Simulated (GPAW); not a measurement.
Crystal: Zr.

```
Zr
1.0
     3.23200    0.00000    0.00000
    -1.61600    2.79899    0.00000
     0.00000    0.00000    5.14700
Zr
2
Cartesian
  1.6160 0.9330 3.8603
  0.0000 1.8660 1.2868
```

```yaml
Program: GPAW 26.7.0
Task: relaxation of cell and atoms
Functional: LDA
Potentials_or_basis: the program's PAW data sets (release 1.2.1) made for this functional
Cutoff: 600 eV
Basis: pw
k_mesh: 9 × 9 × 5
Occupations: fermi-dirac, width 0.05 eV
Spin: no spin polarisation
```

At the start: pressure -6.5 GPa; volume 23.28 Å³/atom.

Question: Where does the relaxation end?

Answer: Over 8 steps the energy falls by 32.3 meV/atom and the volume is 21.70 Å³/atom (-6.8 %); space group P6_3/mmc (No. 194, to 0.05 Å).

Step by step:
```
step  energy change (eV)  largest force (eV/Å)  pressure (GPa)  volume (Å³)
   1              0.0000                0.0000           -6.45        46.56
   2             -0.0316                0.0000           -4.73        45.64
   3             -0.0634                0.0000            0.26        43.34
   4             -0.0638                0.0000            0.03        43.43
   5             -0.0643                0.0000           -0.20        43.52
   6             -0.0646                0.0000           -0.24        43.52
   7             -0.0646                0.0000           -0.10        43.45
   8             -0.0646                0.0000           -0.02        43.41
```

Final structure:
```
Zr
1.0
     3.14048    0.00000    0.00000
    -1.57024    2.71974    0.00000
     0.00000    0.00000    5.08233
Zr
2
Direct
  0.66667 0.33333 0.75000
  0.33333 0.66667 0.25000
```

Caveat: the real-space grid changes only in steps as the cell moves.

Timing: the LDA cell relaxation behind this (2 atoms in its input) took 3.3 min on one thread of Arm Neoverse V1. The host was shared, so the time is rough.
